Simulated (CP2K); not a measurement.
Crystal: Pd.

```xyz
1
Lattice="2.7233 0.0000 0.0000 -0.9078 2.5675 0.0000 -0.9078 -1.2838 2.2235" Properties=species:S:1:pos:R:3 pbc="T T T"
Pd    0.0000    0.0000    0.0000
```

This isn't the form of Pd at room conditions, which is fcc.

```yaml
Program: CP2K 2026.2
Task: relaxation of cell and atoms
Functional: PBEsol
Potentials_or_basis: POTENTIAL_UZH Pd GTH-PBE-q18; TZVP-MOLOPT-PBE-GTH basis
Density_cutoff: 10204 eV
k_mesh: 9 × 9 × 9
Occupations: fermi-dirac, width 0.05 eV
Spin: no spin polarisation
```

At the start: pressure -8.5 GPa; volume 15.55 Å³/atom.

**Question.** How do energy, volume and symmetry change on relaxing?

**Answer.** Over 6 steps the energy falls by 19.6 meV/atom and the volume is 14.82 Å³/atom (-4.7 %); space group Im-3m (No. 229, to 0.05 Å).

Step by step:
```
step  energy change (eV)  largest force (eV/Å)  volume (Å³)
   1              0.0000                0.0000        15.55
   2             -0.0033                0.0000        15.48
   3             -0.0190                0.0000        14.74
   4             -0.0196                0.0000        14.82
   5             -0.0196                0.0000        14.82
   6             -0.0196                0.0000        14.82
```

Final structure:
```yaml
crystal:
  lattice:
    - [2.68737, 0.00000, 0.00000]
    - [-0.90773, 2.52944, 0.00000]
    - [-0.90773, -1.28374, 2.17957]
  atoms:
    - { symbol: Pd, position: [0.00000, 0.00000, 0.00000] }
```

Caveat: the potentials were made for another functional, which shifts forces and pressure; the basis of atomic orbitals isn't converged, which shifts pressures, moduli and gaps; the run breaks the cell's symmetry a little.

Timing: the PBEsol cell relaxation behind this needed 4.1 min of wall time on one thread of Arm Neoverse V2. The command was `OMP_NUM_THREADS=1 cp2k.psmp -i pd_vcrelax.inp -o pd_vcrelax.out`. The host was shared with other jobs, which can slow a run.
